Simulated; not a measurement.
A run of the program:

Contents of input:

```
crystal:
  lattice:
    - [4.1075228786, 0.0, 0.0]
    - [-2.0537614393, 3.5572191595, 0.0]
    - [0.0, 0.0, 6.827649]
  atoms:
    - { symbol: Cd, position: [0.0, 0.0, 0.51697] }
    - { symbol: Se, position: [0.3333333333, 0.6666666667, 0.353565] }
    - { symbol: Zn, position: [0.3333333333, 0.6666666667, 0.989503] }
    - { symbol: S, position: [0.0, 0.0, 0.891962] }
hamiltonian:
  xc: pbe0
  pseudopotentials: { kind: paw }
kpoints:
  mp_grid: { grid: [6, 6, 4] }
  band_path:
    path:
      - [[0.0, 0.0, 0.0], [0.5, 0.0, 0.0], [0.3333333333, 0.3333333333, 0.0], [0.0, 0.0, 0.0], [0.0, 0.0, 0.5], [0.5, 0.0, 0.5], [0.3333333333, 0.3333333333, 0.5], [0.0, 0.0, 0.5]]
      - [[0.5, 0.0, 0.5], [0.5, 0.0, 0.0]]
      - [[0.3333333333, 0.3333333333, 0.0], [0.3333333333, 0.3333333333, 0.5]]
    npoints: 4
scf:
  occupations: { method: fermi_dirac, width: 0.05 }
  n_extra_bands: 10
output:
  forces: true
  stress: true
  eigenvalues: true
  fatbands: false
```

Hardware: 1 × NVIDIA H100 80GB HBM3 with 2 threads of AMD EPYC 7R13 Processor (Zen 3), with other jobs on the host.

Task: How long does it take, and how much memory?

Result: Wall time 2.2 min on 1 × NVIDIA H100 80GB HBM3 with 2 threads of AMD EPYC 7R13 Processor (Zen 3), on a shared host, peak memory 4.8 GiB. Counts: scf iterations 19, plane waves 1943, k points 24, bands 37.
